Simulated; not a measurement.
Crystal: ScF3.

```
Sc F
1.0
     4.01245    0.00000    0.00000
     0.00000    4.01245    0.00000
     0.00000    0.00000    4.01245
Sc F
1 3
Cartesian
  0.0000 0.0000 0.0000
  0.0000 0.0000 2.0062
  0.0000 2.0062 0.0000
  2.0062 0.0000 0.0000
```

```yaml
Program: an electronic-structure code
Task: relaxation of cell and atoms
Functional: RPBE
Dispersion: D3(BJ)
Potentials_or_basis: built-in PAW
Cutoff: "420 eV (not typed: the program's choice for these potentials)"
k_mesh: 7 × 7 × 7
Occupations: fermi-dirac, width 0.05 eV
Spin: no spin polarisation
```

At the start: volume 16.15 Å³/atom.

Task: Where does the relaxation end?

Result: It ends after 6 steps and the volume is 16.64 Å³/atom (+3.0 %); space group Pm-3m (No. 221, to 0.05 Å).

The path:
```csv
step,energy change (eV),largest force (eV/Å),volume (Å³)
1,0.0000,0.0000,64.60
2,-0.0107,0.0000,65.84
3,-0.0107,0.0000,66.40
4,-0.0168,0.0000,66.40
5,-0.0164,0.0000,66.56
6,-0.0171,0.0000,66.56
```

Final structure:
```
CELL_PARAMETERS angstrom
4.05257 0.00000 0.00000
0.00000 4.05257 0.00000
0.00000 0.00000 4.05257
ATOMIC_POSITIONS crystal
Sc 0.00000 0.00000 0.00000
F 0.00000 0.00000 0.50000
F 0.00000 0.50000 0.00000
F 0.50000 0.00000 0.00000
```

Caveat: the plane-wave basis is chosen anew once the cell has moved, so the energies of steps on either side of that aren't comparable; the pressure holds a Pulay correction of +0.5 GPa for the finite cutoff; the PAW data sets come from PBE, with cores solved anew for the run's functional, which leaves a small shift of forces and pressure.

The RPBE+D3(BJ) cell relaxation behind this (4 atoms in its input) needed 8.4 s of wall time on 2 threads of AMD EPYC (Zen 3), with a peak memory of 0.37 GiB. Launch command: `dft run input.yaml --threads 2 --pin off --max-ram 5632MiB --backend cpu --events-out ev --progress --plain --runs-dir out`. The host was shared, and the program was a development build.
